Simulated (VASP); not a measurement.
**SiO2 under changes of volume**

One of the cells (15.922 Å³/atom); the others are scaled copies at fixed shape and fractional positions:

```
Si O
1.0
     3.97459    2.29473    2.61858
    -3.97459    2.29473    2.61858
     0.00000   -4.58946    2.61858
Si O
3 6
Direct
  0.28432 0.50000 0.71568
  0.50000 0.71568 0.28432
  0.71568 0.28432 0.50000
  0.33361 0.66639 0.00000
  0.66639 0.00000 0.33361
  0.00000 0.33361 0.66639
  0.69055 0.50000 0.30945
  0.50000 0.30945 0.69055
  0.30945 0.69055 0.50000
```

The cell comes from a database or a generator and needn't be the stable form of this composition.

| Quantity | Value |
| --- | --- |
| Program | VASP 6.6.1 |
| Functional | r2SCAN |
| Potentials or basis | VASP PAW PBE potentials, release 64 (Si, O) |
| Cutoff | 520 eV |
| k mesh | 4 × 4 × 4 |
| Occupations | gaussian, width 0.02 eV |
| Spin | no spin polarisation |

```tsv
volume (Å³/atom)	energy over the lowest point (meV/atom)	pressure (GPa)	gap on the mesh (eV)	largest force (eV/Å)
15.285	15.01	7.2	6.53	0.617
15.604	?	?	?	?
15.922	0.00	0.2	6.37	0.011
16.240	2.24	-2.8	6.28	0.258
16.559	10.17	-5.5	6.19	0.505
```

What does the run at 15.604 Å³/atom give?

Energy over the lowest point 4.02 meV/atom; pressure 3.5 GPa; gap on the mesh 6.45 eV; largest force 0.301 eV/Å.

Worked out: A Birch-Murnaghan fit of order 2 (a polynomial in V^(-2/3)) to the other rows has its minimum at 15.96 Å³/atom with B0 = V·E''(V) = 156 GPa at fixed shape and positions, which overstates the stiffness. It gives 4.02 meV/atom at 15.604 Å³/atom, against the run's 4.02, and -dE/dV = 3.7 GPa, against 3.5. A straight line through the other rows of the gap, of slope -4.23 eV per unit of ln V (its deformation potential), gives 6.45 eV, against the run's 6.45.

Energies are extrapolated to zero smearing.

Caveats: the PAW data sets were made with another functional, which shifts forces and pressure a little.

Timing: 5 timed runs behind this (r2SCAN equation of state; inputs of 9 atoms) took 75 to 82 s of wall time each (median 76 s), on 4 MPI ranks of Intel Xeon Platinum 8259CL (Skylake/Cascade Lake). Launch command: `mpirun -np 4 vasp_std > vasp.out`. The hosts were shared with other jobs.
